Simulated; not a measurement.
TaC (Fm-3m), generalised stacking fault

All numbers below come from DFT PBE, scalar-relativistic, plane waves, PAW. Cutoff 420 eV, Γ-centred 21×21×4 k-points, Gaussian smearing of 0.15 eV. Spin–orbit coupling is left out, which can shift energies with elements as heavy as these. No spin polarisation. Energies are free energies at this smearing, counted from the undisturbed cell; pressure is positive in compression.

The undisturbed cell (relaxed at this level; with this scan's settings it stands at 0.1 GPa):

```
CELL_PARAMETERS angstrom
2.23763 -2.23763 0.00000
2.23763 0.00000 -2.23763
8.95052 8.95052 8.95052
ATOMIC_POSITIONS crystal
Ta 0.00000 0.00000 0.37500
Ta 0.33333 0.33333 0.20833
Ta 0.66667 0.66667 0.54167
Ta 0.00000 0.00000 0.87500
Ta 0.33333 0.33333 0.70833
Ta 0.66667 0.66667 0.04167
C 0.66667 0.66667 0.29167
C 0.00000 0.00000 0.12500
C 0.33333 0.33333 0.45833
C 0.66667 0.66667 0.79167
C 0.00000 0.00000 0.62500
C 0.33333 0.33333 0.95833
```

The cut lies on the cell's a–b face, a (1 1 1) plane (indices in the standard cell, whose axes needn't be the Cartesian ones shown) of area 8.67 Å², between layers 1.29 Å apart. Vector c is tilted by f times 1·a + 1·b (length 5.481 Å) with the atoms' Cartesian places fixed: one unrelaxed fault a cell. The cell is metallic on the mesh throughout.

```
     f  γ (mJ/m²) shear traction, the slope of γ along the slip (GPa)
0.0000          0                                                  0.0
0.1667          ?                                                    ?
0.3333       1729                                                  0.0
0.5000      10185                                                221.2
0.6667      30419                                                 -0.2
```

Question: Give the withheld values.

Answer: γ (mJ/m²) at f = 0.1667: 2641; shear traction, the slope of γ along the slip (GPa) at f = 0.1667: 19.6.

Cost: 5 runs of about 12 core-minutes in all, on Intel Xeon Platinum 8581C (Emerald Rapids) (shared hosts).